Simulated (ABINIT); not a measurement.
# PbF2 (Fluorocronite) (Fm-3m) in ABINIT: a series of runs, part 2 of 2

ABINIT 10.8.3 (patched build).

## 4. Band structure, BLYP

run.abi reads:

```
# Datasets: ground state, then fixed potential
ndtset 2

# Pseudopotentials
pp_dirpath "./"
pseudos "Pb.GGA_PBE-JTH.xml, F.GGA_PBE-JTH.xml"

# Structure
acell 3*1.0
rprim
     0.0000000000     5.6005057265     5.6005057265
     5.6005057265     0.0000000000     5.6005057265
     5.6005057265     5.6005057265     0.0000000000
ntypat 2
znucl 82 9
natom 3
typat 1 2 2
xred
     0.0000000000     0.0000000000     0.0000000000
     0.7500000000     0.7500000000     0.7500000000
     0.2500000000     0.2500000000     0.2500000000

# Plane-wave basis
ecut 625.861884 eV
pawecutdg 45.0

# Exchange and correlation
ixc -106131

# Bands and occupations
occopt 3
tsmear 0.00183747

# SCF cycle
nstep 100

# Output
iomode 3
prtwf 0
prteig 0
prtebands 0
enunit 1
prtden1 1
prtvha1 1
prtvclmb1 1
prtpot1 1

# Dataset 1
kptopt1 1
ngkpt1 8 8 8
nshiftk1 1
shiftk1 0.0 0.0 0.0
nband1 18
tolvrs1 1.0e-9

# Dataset 2: bands along G-X-W-K-G-L-U-W-L-K
iscf2 -2
getden2 1
nband2 22
nbdbuf2 2
tolwfr2 1.0e-12
kptopt2 -9
ndivsm2 5
prteig2 1
kptbounds2
     0.0000000000     0.0000000000     0.0000000000
     0.5000000000     0.0000000000     0.5000000000
     0.5000000000     0.2500000000     0.7500000000
     0.3750000000     0.3750000000     0.7500000000
     0.0000000000     0.0000000000     0.0000000000
     0.5000000000     0.5000000000     0.5000000000
     0.6250000000     0.2500000000     0.6250000000
     0.5000000000     0.2500000000     0.7500000000
     0.5000000000     0.5000000000     0.5000000000
     0.3750000000     0.3750000000     0.7500000000
```

On the command line:

```
$ abinit run.abi > log 2>&1
```

The run converged. Its results:

| Quantity | Value |
| --- | --- |
| Free energy | -2994.0869 eV |
| Pressure | 4.9 GPa |
| Band gap on the k mesh | 4.52 eV, indirect (least direct gap 4.66 eV) |
| Band gap along the path | 4.52 eV, indirect (least direct gap 4.66 eV) |
| Valence electrons inside the program's atomic spheres | Pb 11.25; F 5.63 |

Levels at the corners of the path, in eV from the valence-band top:
| point | band 10 | band 11 | band 12 | band 13 | band 14 | band 15 | band 16 | band 17 | band 18 | band 19 |
| --- | --- | --- | --- | --- | --- | --- | --- | --- | --- | --- |
| Γ | -2.41 | -2.41 | -1.93 | -1.93 | -1.93 | 6.83 | 6.83 | 6.83 | 10.76 | 15.37 |
| X | -3.49 | -1.52 | -1.51 | -1.51 | -0.14 | 4.52 | 7.94 | 7.94 | 9.13 | 14.42 |
| W | -2.62 | -2.62 | -1.58 | -1.45 | 0.00 | 6.14 | 6.14 | 7.57 | 10.30 | 14.67 |
| K | -3.26 | -2.02 | -1.66 | -1.52 | -0.03 | 5.41 | 6.75 | 7.93 | 10.00 | 15.44 |
| Γ | -2.41 | -2.41 | -1.93 | -1.93 | -1.93 | 6.83 | 6.83 | 6.83 | 10.76 | 15.37 |
| L | -2.62 | -2.62 | -2.09 | -2.09 | -0.03 | 5.12 | 7.71 | 7.71 | 13.38 | 13.90 |
| U | -3.26 | -2.02 | -1.66 | -1.52 | -0.03 | 5.41 | 6.75 | 7.93 | 10.00 | 15.44 |
| W | -2.62 | -2.62 | -1.58 | -1.45 | 0.00 | 6.14 | 6.14 | 7.57 | 10.30 | 14.67 |
| L | -2.62 | -2.62 | -2.09 | -2.09 | -0.03 | 5.12 | 7.71 | 7.71 | 13.38 | 13.90 |
| K | -3.26 | -2.02 | -1.66 | -1.52 | -0.03 | 5.41 | 6.75 | 7.93 | 10.00 | 15.44 |

Caveat: the PAW data sets were made with another functional, which shifts forces and pressure a little; spin-orbit coupling is left out, which as a rule narrows the gap of such compounds by several tenths of an eV.

## 5. Band structure, PBE

Changes to run.abi since step 4:

```diff
@@ -1,9 +1,6 @@
-# Datasets: ground state, then fixed potential
 ndtset 2
 
-# Pseudopotentials
 pp_dirpath "./"
-pseudos "Pb.GGA_PBE-JTH.xml, F.GGA_PBE-JTH.xml"
+pseudos "Pb.GGA_PBE-JTH_sp.xml, F.GGA_PBE-JTH.xml"
 
-# Structure
 acell 3*1.0
@@ -22,17 +19,12 @@
 
-# Plane-wave basis
-ecut 625.861884 eV
+ecut 23.0
 pawecutdg 45.0
 
-# Exchange and correlation
-ixc -106131
+ixc 11
 
-# Bands and occupations
 occopt 3
-tsmear 0.00183747
+tsmear 0.05 eV
 
-# SCF cycle
 nstep 100
 
-# Output
 iomode 3
@@ -41,9 +33,4 @@
 prtebands 0
-enunit 1
 prtden1 1
-prtvha1 1
-prtvclmb1 1
-prtpot1 1
 
-# Dataset 1
 kptopt1 1
@@ -52,9 +39,8 @@
 shiftk1 0.0 0.0 0.0
-nband1 18
+nband1 13
 tolvrs1 1.0e-9
 
-# Dataset 2: bands along G-X-W-K-G-L-U-W-L-K
 iscf2 -2
 getden2 1
-nband2 22
+nband2 17
 nbdbuf2 2
@@ -62,3 +48,3 @@
 kptopt2 -9
-ndivsm2 5
+ndivsm2 6
 prteig2 1
```

Potentials or basis: JTH PAW PBE v2.0 sp.

On the command line:

```
$ abinit run.abi > log 2>&1
```

Results (log left out):

```
Free energy                                           : -1430.6038 eV
Pressure                                              : 1.4 GPa
Band gap on the k mesh                                : 4.39 eV, indirect (least direct gap 4.55 eV)
Band gap along the path                               : 4.39 eV, indirect (least direct gap 4.55 eV)
Valence electrons inside the program's atomic spheres : Pb 2.35; F 5.62
```

Levels at the corners of the path, in eV from the valence-band top:
```tsv
point	band 6	band 7	band 8	band 9	band 10	band 11	band 12	band 13
Γ	-2.47	-1.89	-1.89	-1.89	6.74	6.74	6.74	10.63
X	-1.50	-1.50	-1.45	-0.17	4.39	7.87	7.87	8.76
W	-2.62	-1.51	-1.44	0.00	6.03	6.03	7.50	9.79
K	-2.00	-1.65	-1.47	-0.03	5.29	6.67	7.85	9.51
Γ	-2.47	-1.89	-1.89	-1.89	6.74	6.74	6.74	10.63
L	-2.60	-2.12	-2.12	-0.02	5.05	7.62	7.62	11.32
U	-2.00	-1.65	-1.47	-0.03	5.29	6.67	7.85	9.51
W	-2.62	-1.51	-1.44	0.00	6.03	6.03	7.50	9.79
L	-2.60	-2.12	-2.12	-0.02	5.05	7.62	7.62	11.32
K	-2.00	-1.65	-1.47	-0.03	5.29	6.67	7.85	9.51
```

Caveat: spin-orbit coupling is left out, which as a rule narrows the gap of such compounds by several tenths of an eV; this set keeps more shells in the core, which shifts pressures and gaps.

## 6. The runs side by side

```csv
level,potentials or basis,gap on the mesh (eV),pressure (GPa)
PW91,JTH PAW PBE v2.0,4.44,2.0
BP86,JTH PAW PBE v2.0,4.41,2.0
BLYP,JTH PAW PBE v2.0,4.52,4.9
PBE,JTH PAW PBE v2.0 sp,4.39,1.4
```

Alike in all rows: task band structure; no spin polarisation; cell as given; k mesh 8 × 8 × 8; cutoff (eV) 626; smearing fermi-dirac 0.05 eV.

Caveats: spin-orbit coupling is left out, which as a rule narrows the gap of such compounds by several tenths of an eV; the PAW data sets were made with another functional, which shifts forces and pressure a little (some runs); this set keeps more shells in the core, which shifts pressures and gaps (some runs).

Absolute energies hang on the potentials; compare differences alone.
